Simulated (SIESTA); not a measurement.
Crystal: CuO (Tenorite).

```
Cu O
1.0
     2.34465   -1.71340    0.00000
     2.34465    1.71340    0.00000
    -0.86055    0.00000    5.05944
Cu O
2 2
Direct
  0.49680 0.00320 0.50000
  0.00320 0.49680 0.00000
  0.40560 0.57140 0.75370
  0.57140 0.40560 0.25370
```

* Program: SIESTA 5.4.2
* Task: single point
* Functional: PBE
* Potentials or basis: PseudoDojo 0.4 standard (PBE files)
* Basis: DZP (energy shift 0.003 Ry; two zetas on semicore shells)
* Grid cutoff: 800 Ry
* Energy shift: 0.003 Ry
* k mesh: 10 × 10 × 5
* Occupations: fermi-dirac, width 0.05 eV
* Spin: no spin polarisation

On this cell: pressure 7.0 GPa; largest force 0.829 eV/Å; band gap on the k mesh none (metal or under the smearing width).

The same run follows on a disturbed copy (atoms moved at random, drawn with an rms of 0.05 Å):

```
Cu O
1.0
     2.34465   -1.71340    0.00000
     2.34465    1.71340    0.00000
    -0.86055    0.00000    5.05944
Cu O
2 2
Cartesian
  0.7361 -0.8836 2.5056
  1.2041 0.8387 -0.0138
  1.6374 0.3040 3.8502
  2.1001 -0.2780 1.3060
```

Q: What changes?

A: The energy (extrapolated to zero smearing) moves by +20.5 meV/atom; pressure 7.8 GPa; largest force 1.636 eV/Å; band gap on the k mesh none (metal or under the smearing width).

Forces on the atoms (eV/Å):
```
Cu  -0.225  0.238  0.952
Cu  -1.224  0.570  0.881
O    0.990 -0.624 -1.143
O    0.460 -0.184 -0.690
```

Stress tensor (GPa, compression positive):
```
 9.29 -0.08 -3.80
-0.08  6.13  0.88
-3.80  0.88  8.09
```

Caveats: short orbitals over semicore shells can move pressures by several GPa; the basis of atomic orbitals isn't converged, which shifts pressures, moduli and gaps; the run has no spin polarisation; semilocal functionals often make such compounds metallic where correlation or magnetic order opens a gap, which also shifts bond lengths.

Timing: of two timed runs behind this (PBE single point; inputs of 4 atoms), the shorter needed 63 s of wall time and the longer 74 s, on one thread of Arm Neoverse V1. Launch command: `siesta < CuO.fdf > CuO.out 2>&1`. The hosts were shared with other jobs.
